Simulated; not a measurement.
A 4-atom cell of AgNO₂ started from a crystallographic database, relaxed with r2SCAN+rVV10, was run in a PAW code under altered settings. All numbers are computed, without spin polarisation but where a row says otherwise.

```yaml
crystal:
  lattice:
    - [-1.57937, 3.16818, 2.55720]
    - [1.57937, -3.16818, 2.55720]
    - [1.57937, 3.16818, -2.55720]
  atoms:
    - { symbol: Ag, position: [0.00128, 0.00128, 0.00000] }
    - { symbol: N, position: [0.44264, 0.44264, 0.00000] }
    - { symbol: O, position: [0.74126, 0.57504, 0.16622] }
    - { symbol: O, position: [0.40882, 0.57504, 0.83378] }
```

The base run's other keys:
```yaml
kpoints:
  mp_grid: { grid: [4, 4, 4] }
hamiltonian:
  xc: hse06
scf:
  occupations: { method: fixed }
  n_extra_bands: 5
```

It takes 17 iterations with 1015 plane waves at 420 eV and 18 k points, and leaves a mean stress of +1.39 GPa. The gap over this mesh is 2.662 eV.

Outcomes, with energy and stress as changes against the base:

| setting | outcome | ΔF (meV/atom) | Δ mean stress (GPa) | gap on the mesh (eV) | iterations |
| --- | --- | --- | --- | --- | --- |
| hamiltonian.xc: r2scan50 (cutoff then 500 eV) | converged | – | -5.4 | 6.069 | 22 |
| PBE hybrid, exx coeff 0.2, unscreened | converged | – | +0.7 | 2.941 | 15 |
| scf.mixing.beta: 5.0 | refused | – | – | – | – |
| basis.ecutwfc: 160 | converged, warned | +20476 | -22.2 | 3.466 | 16 |

A dash marks a value that wasn't obtained or can't be compared. Stress is positive in compression.

- hamiltonian.xc: r2scan50. The cutoff follows the functional, from 420 to 500 eV. The mean stress moves by -5.4 GPa and the gap on the mesh by +3.408 eV (to 6.069). It's another functional on the same cell, so totals aren't comparable.
- PBE hybrid, exx coeff 0.2, unscreened. That is 20 % exact exchange, at all ranges, against HSE06's 25 % screened at 0.208 1/Å. The mean stress moves by +0.7 GPa (single components by up to 1.7) and the gap on the mesh by +0.279 eV (to 2.941). Totals of different functionals aren't comparable.
- scf.mixing.beta: 5.0. It is rejected at once. Error: invalid value for `scf.mixing.beta`: must be finite and in (0, 1]; got 5
- basis.ecutwfc: 160. 253 plane waves in place of 1015. The free energy moves by +20476 meV an atom, the mean stress by -22.2 GPa and the gap on the mesh by +0.805 eV (to 3.466). The basis is too small: these are errors of the cutoff. Warned: cutoff below recommended.

The runs are scalar-relativistic, without spin-orbit coupling.

The program warns that its thresholds are loose for a hybrid's stress.

The meshes of the hybrids are coarse, so their gaps aren't converged to the digits shown.

Time and hardware: 4 of the runs behind this (inputs of 4 atoms) took 5.6 to 27 s of wall time each, on 4 threads (processor not recorded). Among them: HSE06 single point, 16 s. Launch command: `dft run input.yaml --threads 4 --pin off --max-ram 3686MiB --backend cpu --events-out ev --progress --plain --runs-dir out`. The program was a development build.
